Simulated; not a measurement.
## CaCl2 (Pnnm) under several functionals

Plane-wave DFT with scalar-relativistic PAW potentials. The same structure was relaxed (cell and atoms, symmetry kept) in separate runs at each level. No spin polarisation.

Question: How do the levels LDA, PBE, r2SCAN compare?

Answer:
| level | cutoff (eV) | k mesh | V (Å³/atom) | a (Å) | b (Å) | c (Å) | gap (eV) | B0 (GPa) |
| --- | --- | --- | --- | --- | --- | --- | --- | --- |
| LDA | 420 | 4×4×6 | 25.624 | 6.023 | 6.307 | 4.047 | 5.18 | – |
| r2SCAN | 500 | 4×4×6 | 28.079 | 6.251 | 6.490 | 4.153 | 6.02 | 27 |
| PBE | 420 | 4×4×6 | 29.133 | 6.428 | 6.483 | 4.195 | 5.33 | 26 |

The usual order of volumes, LDA < PBE, holds here (25.624, 29.133 Å³/atom). As a rule LDA overbinds; PBE's gradient term for exchange weakens bonds. r2SCAN lies 3.6 % under PBE in volume. B0 goes from 27.3 to 25.6 GPa as the volume grows by 3.8 %; on one curve with B' = 3.1 the volume alone, B ∝ V^(−B'), would give 24.4 GPa, and the rest of the difference is the functional's own stiffness. Each gap belongs to its own cell, so it mixes the functional's effect with that of the volume; gaps are the least found on the k mesh or on a band path.

Timing: 17 of the runs behind this (inputs of 6 atoms) needed 25 s to 2.7 min of wall time each (median 98 s), on one thread of Arm Neoverse V1 or Intel Xeon Platinum 8488C (Sapphire Rapids). Among them: LDA cell relaxation, 25 s; r2SCAN cell relaxation, 2.6 min. This isn't a like-for-like benchmark. The hosts were shared, so the times are rough. The program was a development build.
